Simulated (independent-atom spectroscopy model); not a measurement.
**Neutron scattering length density of Cu₂O**

Material: Cu₂O, density 6.147 g/cm³ (from a cell in the Crystallography Open Database). Computed from tabulated neutron scattering lengths and cross sections; absorption goes as the wavelength, and magnetic scattering is left out.

Wavelength 0.5 Å.

```
Scattering length density                                : 5.50 × 10⁻⁶ Å⁻²
Critical q                                               : 0.0166 Å⁻¹
Absorption coefficient                                   : 0.0544 cm⁻¹
Incoherent coefficient                                   : 0.0285 cm⁻¹
N × coherent cross section (no crystal structure)        : 0.497 cm⁻¹
1/e length, absorption and incoherent                    : 121 mm
X-ray scattering length density at Cu Kα (rₑNΣf₁, Henke) : 45.3 × 10⁻⁶ Å⁻²
```
